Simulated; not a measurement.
K2NaAlH6 (Fm-3m) from a database of computed structures was relaxed with 4 functionals, cell and atoms free, the symmetry of the start kept (meshes: PBE 6×6×6, r2SCAN 6×6×6, PBEsol 6×6×6, LDA 6×6×6). No spin polarisation and no zero-point or thermal motion.

The PBE result:
```cif
data_structure
_symmetry_space_group_name_H-M 'Fm-3m'
_symmetry_Int_Tables_number 225
_cell_length_a 8.1237
_cell_length_b 8.1237
_cell_length_c 8.1237
_cell_angle_alpha 90.000
_cell_angle_beta 90.000
_cell_angle_gamma 90.000
_cell_volume 536.12
loop_
_atom_site_label
_atom_site_type_symbol
_atom_site_symmetry_multiplicity
_atom_site_Wyckoff_symbol
_atom_site_fract_x
_atom_site_fract_y
_atom_site_fract_z
_atom_site_occupancy
K1 K 8 c 0.25000 0.75000 0.75000 1
Na1 Na 4 b 0.50000 0.00000 0.00000 1
Al1 Al 4 a 0.00000 0.00000 0.00000 1
H1 H 24 e 0.50000 0.71886 0.00000 1
```

The symmetry is Fm-3m (No. 225, cubic); a = 8.124 Å in the conventional setting, 13.40 Å³ an atom. K is surrounded by 12 H at 2.88 Å; Na is surrounded by 6 H at 2.28 Å; Al is surrounded by 6 H at 1.78 Å; H is surrounded by 1 Al at 1.78 Å and 1 Na at 2.28 Å and 4 K at 2.88 Å.

Problem. Order the functionals by the relaxed volume, smallest first.
A. PBE
B. PBEsol
C. r2SCAN
D. LDA

Solution. D (12.12 Å³/atom), B (12.85 Å³/atom), C (13.01 Å³/atom), A (13.40 Å³/atom).

Problem. What lattice does r2SCAN give?

Solution. a = 8.043 Å; the volume differs by -2.9 % from PBE's. K has 12 H at 2.85 Å; Na has 6 H at 2.26 Å; Al has 6 H at 1.76 Å (further sites aren't listed).

Problem. What lattice does LDA give?

Solution. a = 7.856 Å; the volume differs by -9.6 % from PBE's. K is surrounded by 12 H at 2.79 Å; Na is surrounded by 6 H at 2.17 Å; Al is surrounded by 6 H at 1.75 Å (further sites aren't listed).

Problem. Held at the r2SCAN cell, what mean stress do LDA and PBE find, and does its sign point to their own minimum?

Solution. Yes. LDA -1.83 GPa, and its relaxed volume is -6.8 % from r2SCAN's; PBE +1.00 GPa, and its relaxed volume is +3.0 % from r2SCAN's. Compression counts positive, so a positive stress asks for a larger cell.

Wall time of the runs with 10 atoms in the input: LDA single point, 1.4 s; PBE band structure, 2.2 s; PBE relaxation, 4.2 s; PBEsol relaxation, 4.6 s; LDA relaxation, 5.3 s; r2SCAN relaxation, 11 s. They ran on 4 threads of Intel Xeon Platinum 8175M (Skylake/Cascade Lake). Launch command: `dft run input.yaml --threads 4 --pin off --max-ram 7372MiB --backend cpu --events-out ev --progress --plain --runs-dir out`. This isn't a like-for-like benchmark. The hosts were shared with other jobs. The program was a development build.
